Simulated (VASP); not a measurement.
# TiSe in VASP: notebook, part 3 of 3

VASP 6.6.1. Earlier steps stand in the parts before.

### 5 Single point, PBEsol

This run uses another cell than the first one, of 26.12 Å³/atom, 0.335 times its volume.

Input file INCAR:

```
ALGO = Normal
EDIFF = 1E-7
ENCUT = 520
GGA = PS
ISIF = 2
ISMEAR = 0
LASPH = T
LCHARG = T
LELF = T
LREAL = F
LVHAR = T
LWAVE = F
NBANDS = 24
NELM = 80
PREC = Accurate
SIGMA = 0.05
```

Input file KPOINTS:

```
k-points
0
Gamma
  7 7 5
```

Input file POSCAR:

```
TiSe
1.0
    4.1783570000      0.0000000000      0.0000000000
    0.0000000000      4.1783570000      0.0000000000
    0.0000000000      0.0000000000      5.9844230000
Se Ti
2 2
Direct
    0.0000000000      0.5000000000      0.7605560000
    0.5000000000      0.0000000000      0.2394440000
    0.0000000000      0.0000000000      0.0000000000
    0.5000000000      0.5000000000      0.0000000000
```

Potentials or basis: VASP PAW PBE potentials, release 64 (Se, Ti_pv).

Launch:

```console
$ cat potpaw_PBE.64/Se/POTCAR potpaw_PBE.64/Ti_pv/POTCAR > POTCAR
$ mpirun -np 1 vasp_std > vasp.out
```

OUTCAR:

```text
EDIFF = 1E-7
   ENCUT = 520
   GGA = PS
   ISIF = 2
   ISMEAR = 0
   LASPH = T
   LREAL = F
   NELM = 80
   PREC = Accurate

 ion  position               nearest neighbor table
   1  0.000  0.500  0.761-   3 2.53   4 2.53   3 2.53   4 2.53
   2  0.500  0.000  0.239-   3 2.53   4 2.53   4 2.53   3 2.53
   3  0.000  0.000  0.000-   1 2.53   2 2.53   1 2.53   2 2.53   4 2.95   4 2.95   4 2.95   4 2.95

   4  0.500  0.500  0.000-   1 2.53   2 2.53   2 2.53   1 2.53   3 2.95   3 2.95   3 2.95   3 2.95

  LATTYP: Found a simple tetragonal cell.
 ALAT       =     4.1783570000
 C/A-ratio  =     1.4322431042

  Lattice vectors:

 A1 = (   4.1783570000,   0.0000000000,   0.0000000000)
 A2 = (   0.0000000000,   4.1783570000,   0.0000000000)
 A3 = (   0.0000000000,   0.0000000000,   5.9844230000)

Analysis of symmetry for initial positions (statically):
=====================================================================
 Subroutine PRICEL returns:
 Original cell was already a primitive cell.

 Routine SETGRP: Setting up the symmetry group for a
 simple tetragonal supercell.

 Subroutine GETGRP returns: Found 16 space group operations
 (whereof  8 operations were pure point group operations)
 out of a pool of 16 trial point group operations.

The static configuration has the point symmetry D_2d.
 The point group associated with its full space group is D_4h.

Analysis of symmetry for dynamics (positions and initial velocities):
=====================================================================
 Subroutine PRICEL returns:
 Original cell was already a primitive cell.

 Routine SETGRP: Setting up the symmetry group for a
 simple tetragonal supercell.

 Subroutine GETGRP returns: Found 16 space group operations
 (whereof  8 operations were pure point group operations)
 out of a pool of 16 trial point group operations.

The dynamic configuration has the point symmetry D_2d.
 The point group associated with its full space group is D_4h.

 Subroutine INISYM returns: Found 16 space group operations
 (whereof  8 operations are pure point group operations),
 and found     1 'primitive' translations

----------------------------------------------------------------------------------------

                                     Primitive cell

  volume of cell :     104.4800

  direct lattice vectors                    reciprocal lattice vectors
     4.178357000  0.000000000  0.000000000     0.239328521  0.000000000  0.000000000
     0.000000000  4.178357000  0.000000000     0.000000000  0.239328521  0.000000000
     0.000000000  0.000000000  5.984423000     0.000000000  0.000000000  0.167100487

  length of vectors
     4.178357000  4.178357000  5.984423000     0.239328521  0.239328521  0.167100487

  position of ions in fractional coordinates (direct lattice)
     0.000000000  0.500000000  0.760556000
     0.500000000  0.000000000  0.239444000
     0.000000000  0.000000000  0.000000000
     0.500000000  0.500000000  0.000000000

  ion indices of the primitive-cell ions
   primitive index   ion index
                 1           1
                 2           2
                 3           3
[... 25 lines left out ...]

 Found     30 irreducible k-points:

 Following reciprocal coordinates:
            Coordinates               Weight
  0.000000  0.000000  0.000000      1.000000
  0.142857  0.000000  0.000000      4.000000
  0.285714  0.000000  0.000000      4.000000
  0.428571  0.000000  0.000000      4.000000
  0.142857  0.142857  0.000000      4.000000
  0.285714  0.142857  0.000000      8.000000
[... 16 lines left out ...]
  0.285714  0.000000  0.400000      8.000000
  0.428571  0.000000  0.400000      8.000000
 [... further k-points ...]
   k-points           NKPTS =     30   k-points in BZ     NKDIM =     30   number of bands    NBANDS=     24
   number of dos      NEDOS =    301   number of ions     NIONS =      4
   total plane-waves  NPLWV =  49152
   dimension x,y,z NGX =    32 NGY =   32 NGZ =   48
   dimension x,y,z NGXF=    64 NGYF=   64 NGZF=   96
   ions per type =               2   2
   NGX,Y,Z   is equivalent  to a cutoff of  12.73, 12.73, 13.33 a.u.
   NGXF,Y,Z  is equivalent  to a cutoff of  25.46, 25.46, 26.67 a.u.
 SYSTEM =  unknown system
   PREC   = accura    normal or accurate (medium, high low for compatibility)
   ISTART =      0    job   : 0-new  1-cont  2-samecut
   ICHARG =      2    charge: 1-file 2-atom 10-const
   ISPIN  =      1    spin polarized calculation?
   LNONCOLLINEAR =      F non collinear calculations
   LSORBIT =      F    spin-orbit coupling
   LASPH  =      T    aspherical Exc in radial PAW
   ENCUT  =  520.0 eV  38.22 Ry    6.18 a.u.   7.77  7.77 11.13*2*pi/ulx,y,z
   NELM   =     80;   NELMIN=  2; NELMDL= -5     # of ELM steps
   EDIFF  = 0.1E-06   stopping-criterion for ELM
   LREAL  =      F    real-space projection
   EDIFFG = 0.1E-05   stopping-criterion for IOM
   NSW    =      0    number of steps for IOM
   IBRION =     -1    ionic relax: 0-MD 1-quasi-New 2-CG
   NFREE  =      0    steps in history (QN), initial steepest desc. (CG)
   ISIF   =      2    stress and relaxation
   ISYM   =      2    0-nonsym 1-usesym 2-fastsym
   POTIM  = 0.5000    time-step for ionic-motion
   TEBEG  =    0.0;   TEEND  =   0.0 temperature during run
   PSTRESS=    0.0 pullay stress
   NELECT =      32.0000    total number of electrons
   NUPDOWN=      -1.0000    fix difference up-down
   EMIN   =  10.00;   EMAX   =-10.00  energy-range for DOS
   EFERMI =   0.00;   METHOD = LEGACY
   ISMEAR =     0;   SIGMA  =   0.05  broadening in eV -4-tet -1-fermi 0-gaus
   EFERMI_NEDOS =   21; number of points for ismear=-14 and -15
   IALGO  =     38    algorithm
   IMIX   =      4    mixing-type and parameters
     AMIX     =   0.40;   BMIX     =  1.00
     AMIX_MAG =   1.60;   BMIX_MAG =  1.00
  volume/ion in A,a.u.               =      26.12       176.27
  Fermi-wavevector in a.u.,A,eV,Ry     =   1.103520  2.085351 16.568594  1.217757
  Thomas-Fermi vector in A             =   2.239980
   LORBIT       =      0    0 simple, 1 ext, 2 COOP (PROOUT), +10 PAW based schemes
   GGA     = PS    functional components
   LHFCALC =     F    Hartree Fock is set to
   AEXX    =    0.0000 exact exchange contribution
   IVDW    =     0    specifies the selected vdW correction
   LEPSILON=     F    determine dielectric tensor
   LRPA    =     F    only Hartree local field effects (RPA)
 non-spin polarized calculation
 Gauss-broadening in eV      SIGMA  =   0.05
  energy-cutoff  :      520.00
  volume of cell :      104.48
 maximum number of plane-waves:      2828
 NGX is ok and might be reduce to    32
   NGX = 15   NGY = 15   NGZ = 23

 number of electron      31.9999992 magnetization

 Free energy of the ion-electron system (eV)
  ---------------------------------------------------
  ext. energy  EPLUGINS =         0.00000000
  ---------------------------------------------------
  free energy    TOTEN  =       -27.54649746 eV

  energy without entropy =      -27.54162120  energy(sigma->0) =      -27.54405933

 E-fermi :   3.1306     XC(G=0):  -8.9974

 val. band max:        3.0709154454   @ k =   0.4286   0.2857   0.2000
 cond. band min:       3.1337100452   @ k =   0.4286   0.2857   0.4000
 fundamental gap:      0.0627945998
 Fermi energy:         3.1306346424

 k-point     1 :       0.0000    0.0000    0.0000
  band No.  band energies     occupation
      1     -30.4237      2.00000
      2     -30.3376      2.00000
      3     -30.2444      2.00000
      4     -30.2444      2.00000
      5     -29.9581      2.00000
      6     -29.9581      2.00000
[... 637 lines left out ...]
     23       5.8752      0.00000
     24       5.9185      0.00000

 [... further k-points ...]

------------------------ aborting loop because EDIFF is reached ----------------------------------------

  FORCE on cell =-STRESS in cart. coord.  units (eV):
  Direction    XX          YY          ZZ          XY          YZ          ZX
  --------------------------------------------------------------------------------------
  -------------------------------------------------------------------------------------
  Total       -1.9455700     -1.9455700     -1.4108631      0.0000000      0.0000000      0.0000000
  in kB      -29.8348646    -29.8348646    -21.6352590      0.0000000      0.0000000      0.0000000
  external PRESSURE =     -27.1016627 kB  Pullay stress =       0.0000000 kB

 VOLUME and BASIS-vectors are now :
 -----------------------------------------------------------------------------
  energy-cutoff  :      520.00
  volume of cell :      104.48
      direct lattice vectors                 reciprocal lattice vectors
     4.178357000  0.000000000  0.000000000     0.239328521  0.000000000  0.000000000
     0.000000000  4.178357000  0.000000000     0.000000000  0.239328521  0.000000000
     0.000000000  0.000000000  5.984423000     0.000000000  0.000000000  0.167100487

 POSITION                                       TOTAL-FORCE (eV/Angst)
 -----------------------------------------------------------------------------------
      0.00000      2.08918      4.55149         0.000000     -0.000000      0.306053
      2.08918      0.00000      1.43293         0.000000     -0.000000     -0.306053
      0.00000      0.00000      0.00000         0.000000      0.000000      0.000000
      2.08918      2.08918      0.00000         0.000000     -0.000000      0.000000
 -----------------------------------------------------------------------------------
    total drift:                                0.000000     -0.000000      0.000000

  FREE ENERGIE OF THE ION-ELECTRON SYSTEM (eV)
  ---------------------------------------------------
  free  energy   TOTEN  =       -27.5464974617 eV

  energy  without entropy=      -27.5416212024  energy(sigma->0) =      -27.54405933
```

OSZICAR:

```text
N       E                     dE             d eps       ncg     rms          rms(c)
DAV:   1     0.296798827586E+03    0.29680E+03   -0.15049E+04  1464   0.123E+03
DAV:   2    -0.416505591668E+01   -0.30096E+03   -0.28953E+03  1440   0.360E+02
DAV:   3    -0.297526850126E+02   -0.25588E+02   -0.24824E+02  2008   0.940E+01
DAV:   4    -0.304018698419E+02   -0.64918E+00   -0.64544E+00  1680   0.156E+01
DAV:   5    -0.304143590418E+02   -0.12489E-01   -0.12483E-01  1912   0.249E+00    0.184E+01
DAV:   6    -0.278973310815E+02    0.25170E+01   -0.13057E+01  1976   0.302E+01    0.475E+00
DAV:   7    -0.276111582099E+02    0.28617E+00   -0.12801E+00  1912   0.876E+00    0.367E+00
DAV:   8    -0.275457924977E+02    0.65366E-01   -0.38108E-01  1696   0.456E+00    0.485E-01
DAV:   9    -0.275462386976E+02   -0.44620E-03   -0.26349E-02  1648   0.114E+00    0.385E-01
DAV:  10    -0.275462696741E+02   -0.30976E-04   -0.16659E-03  1784   0.237E-01    0.138E-01
DAV:  11    -0.275464382463E+02   -0.16857E-03   -0.27955E-04  1688   0.101E-01    0.428E-02
DAV:  12    -0.275464918369E+02   -0.53591E-04   -0.60880E-05  1696   0.475E-02    0.191E-02
DAV:  13    -0.275464961219E+02   -0.42850E-05   -0.96521E-06  1592   0.149E-02    0.864E-03
DAV:  14    -0.275464972732E+02   -0.11513E-05   -0.13604E-06  1800   0.589E-03    0.336E-03
DAV:  15    -0.275464975214E+02   -0.24818E-06   -0.20928E-07  1456   0.219E-03    0.222E-03
DAV:  16    -0.275464974617E+02    0.59722E-07   -0.40238E-08   912   0.126E-03
   1 F= -.27546497E+02 E0= -.27544059E+02  d E =-.487626E-02
```

stdout:

```text
POSCAR found type information on POSCAR SeTi
 POSCAR found :  2 types and       4 ions
 scaLAPACK will be used
 -----------------------------------------------------------------------------
|                                                                             |
|                                                                             |
|     You enforced a specific xc type in the INCAR file but a different       |
|     I HOPE YOU KNOW WHAT YOU ARE DOING!                                     |
|                                                                             |
 -----------------------------------------------------------------------------

 LDA part: xc-table for (Slater+PW92), standard interpolation
 POSCAR, INCAR and KPOINTS ok, starting setup
 FFT: planning ... GRIDC
 FFT: planning ... GRID_SOFT
 FFT: planning ... GRID
 WAVECAR not read
 entering main loop
```

Run time: 32 s. Hardware: 1 thread of Intel Xeon 6975P-C (Granite Rapids), shared host; peak memory 0.24 GiB.

Results:

* Free energy: -27.5465 eV
* Pressure: -2.7 GPa
* Largest force: 0.306 eV/Å
* Band gap on the k mesh: none (metal or under the smearing width)

Forces on the atoms (eV/Å):
```
Se   0.000  0.000  0.306
Se   0.000  0.000 -0.306
Ti   0.000  0.000  0.000
Ti   0.000  0.000  0.000
```

Stress tensor (GPa, compression positive):
```
-2.98  0.00  0.00
 0.00 -2.98  0.00
 0.00  0.00 -2.16
```

Levels at points of the mesh, in eV from the Fermi level:
| k point | band 12 | band 13 | band 14 | band 15 | band 16 | band 17 | band 18 | band 19 |
| --- | --- | --- | --- | --- | --- | --- | --- | --- |
| (0.00, 0.00, 0.00) | -3.79 | -3.31 | -3.31 | -1.28 | 0.72 | 0.81 | 1.09 | 1.37 |

Caveat: the PAW data sets were made with another functional, which shifts forces and pressure a little; this functional lacks dispersion, which binds the layers, so the pressure and a relaxed spacing across them are unreliable.

### 6 The reference run

An earlier run on the cell as given: functional PBE; potentials or basis VASP PAW PBE potentials, release 64 (Se, Ti_sv); cutoff 520 eV; k mesh 7 × 7 × 5; occupations fermi-dirac, width 0.05 eV; no spin polarisation.

- Pressure: 0.0 GPa
- Largest force: 0.018 eV/Å
- Band gap on the k mesh: none (metal or under the smearing width)
